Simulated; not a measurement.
# Is this structure of Cs2ThCl6 stable?

Atoms and cell were relaxed at zero pressure (6.7 % in volume from the start). The relaxed cell:

```xyz
9
Lattice="7.7871 0.0000 0.0000 -3.8936 6.7438 0.0000 0.0000 0.0000 6.2699" Properties=species:S:1:pos:R:3 pbc="T T T"
Th    0.0000    0.0000    0.0000
Cl   -1.9422    5.6172    1.4762
Cl    0.0000    2.2533    1.4762
Cl    1.9422    5.6172    1.4762
Cl    5.8357    1.1266    4.7937
Cl    1.9514    1.1266    4.7937
Cl    3.8936    4.4906    4.7937
Cs    0.0000    4.4959    4.5833
Cs    3.8936    2.2479    1.6866
```

Space group P-3m1 (No. 164); conventional cell a = 7.787 Å, b = 7.787 Å, c = 6.270 Å, α = 90.00°, β = 90.00°, γ = 120.00°.

Method: PBE, PAW datasets, plane waves to 420 eV, 4×4×4 Γ-centred mesh, fermi-dirac occupations of width 0.100 eV. Spin: none; no U, no spin-orbit coupling.

**Question.** What is its formation energy?

**Answer.** -2.225 eV an atom at 0 K against the elements' lowest computed crystals and the free molecules of gases, with no empirical correction.

**Question.** Is it stable against splitting into other phases?

**Answer.** Among the phases that we computed and relaxed alike, the lowest mixture with other formulas is 44 % Cl₂ + 11 % Th + 44 % CsCl (shares of atoms). The cell lies 1332 meV an atom below it, so this formula doesn't split. No lower structure of the same formula is in the table beyond the error of 20 meV, so it is stable at this level.

The start was: a database entry at a slightly scaled volume.

Caveats: differences under 20 meV an atom lie within the error of meshes and cutoff; the relaxation keeps the start's symmetry, so a distorted cell may lie lower.

Timing: the run behind this (9 atoms in its input) needed 1.7 min (wall time) on 2 threads of Arm Neoverse V1. Launch command: `dft run input.yaml --threads 2 --pin off --max-ram 3584MiB --backend cpu --events-out ev --progress --plain --runs-dir out`. The host was shared, so the time is rough. The program was a development build.
